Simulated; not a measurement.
**SnSb: one input, then a changed one**

The cell comes from COD entry 9008724, which wasn't checked; take it as a given geometry.

First run: DFT, r2SCAN, all-electron LAPW, scalar-relativistic.

Command: `dft run input.yaml --threads 1 --pin off --max-ram 2048MiB --backend cpu --events-out ev --progress --plain --runs-dir out` The run took 34 s on 1 thread of Arm Neoverse V1, with other jobs on the host.

```yaml
crystal:
  lattice:
    - [0.0, 3.065, 3.065]
    - [3.065, 0.0, 3.065]
    - [3.065, 3.065, 0.0]
  atoms:
    - { symbol: Sn, position: [0.0, 0.0, 0.0] }
    - { symbol: Sb, position: [0.5, 0.5, 0.5] }
kpoints:
  mp_grid: { grid: [9, 9, 9] }
scf:
  occupations: { method: fermi_dirac, width: 0.05 }
hamiltonian:
  xc: r2scan
  pseudopotentials: { kind: all_electron, lapw: { basis_error: 0.001 } }
output:
  forces: true
  stress: true
relax:
  f_tol: 0.005
  max_steps: 80
  cell: {}
```

Result: converged; relaxed volume 28.897 Å³/atom; 19 SCF iterations in all.

No spin–orbit coupling, which matters for the heavy atoms here.

The input is then changed:

```diff
@@ -10,5 +10,7 @@
   mp_grid: { grid: [9, 9, 9] }
 scf:
-  occupations: { method: fermi_dirac, width: 0.05 }
+  occupations: { method: cold, width: 0.05 }
+  n_extra_bands: 2
+  mixing: { algorithm: anderson, beta: 0.3, ndim: 16 }
 hamiltonian:
   xc: r2scan
```

Predict the outcome of the changed run.

It converged; energy at zero smearing +0.3 meV/atom from the first run; relaxed volume 28.865 Å³/atom; 13 SCF iterations in all.

The results part of its log:

```
basis re-selected at this cell: Δ(F+E_penalty+E_count) = +1.722e-7 eV, ΔP = +0.000 GPa vs the last step (what re-selecting the basis moved, after the strain that the cell walked since its last selection, with what the two solves' SCF thresholds leave and, on support functions, any second-order correction that the steps lacked; it is no measure of the basis error at this ecutwfc). This SCF's stress stands 4.65e-2 GPa from its target on what of the cell is left free (relax.cell.stress_tol is 5.00e-2 GPa) and its largest allowed force component is 3.09e-31 eV/Å (relax.f_tol is 5.00e-3 eV/Å): within both
SCF converged after 2 iterations
Stability not checked: this state was not tested for a lower state beside it, because cold or Methfessel-Paxton smearing, or corrected tetrahedra, fill the levels in a way that the test cannot read (fill_not_monotonic; see scf.lower_state_search)
Free energy (F): -344505.197703 eV
Harris-Foulkes:  -344505.197703 eV  (|F-HF|=1.93e-8)
Internal energy: -344505.197572 eV  (E = F + TS)
E sigma→0 (E₀):  -344505.197660 eV
Entropy (-TS):   -0.000131 eV (-0.066 meV/atom)
Fermi energy:    12.686801 eV
--- Per-component energies (eV) ---
  E_band       = -1677.445444
  E_kinetic    = 362676.931484
  E_xc         = -9190.976461
  E_electrostatic = -697991.152595  (all electrons and nuclei)
  E_smearing   = -0.000131  (= −TS)
  E_closure    = 0.000000  (closes the sum)
  Σ components = -344505.197703   (vs F -344505.197703, Δ=0.00e0)
  Basis errors (estimates in eV, not in F): energy 4.9e-4 per atom: plane waves 4.5e-4 (2.4e-4 summed), levels above the bands 0.0e0, relativity 1.5e-7, radial functions 3.3e-5, core shells 8.7e-9; eigenvalues (radial functions only) 5.5e-7; not estimated: angular momenta, meshes, grids; target (lapw.basis_error) 1.0e-3; muffin-tin radii Sn 1.493 Å, Sb 1.483 Å
--- Forces (eV/Å), atoms counted from 1 ---
  atom   1  Sn    -0.00000000    -0.00000000    -0.00000000
  atom   2  Sb     0.00000000    -0.00000000     0.00000000
  max |Σ_I F_I| component: 2.79e-31 eV/Å
--- Stress (GPa, compression-positive) ---
       -0.046488      -0.000000      -0.000000
       -0.000000      -0.046488      -0.000000
       -0.000000      -0.000000      -0.046488
  P = ⅓ Tr σ = -0.0465 GPa (-0.465 kbar)
--- Relaxed structure (2 steps of the walk, 2 accepted, 1 SCFs on fresh bases) ---
  F+E_penalty+E_count = -344505.19770338 eV   max|allowed force component| = 3.087e-31 eV/Å   (the final SCF, on the basis selected at the relaxed cell)
  cell:  # Å, volume = 57.7309 Å³
    - [-2.35660956521421e-34, 3.0675580775518325, 3.0675580775518325]
    - [3.0675580775518325, -3.630452573438107e-34, 3.0675580775518325]
    - [3.0675580775518325, 3.0675580775518325, -2.8024546180925743e-34]
  atoms:
    - { symbol: Sn, position: [6.749983874216072e-37, -2.6590845565093616e-37, -1.0022703328381442e-36] }
    - { symbol: Sb, position: [0.5, 0.5, 0.5] }
```
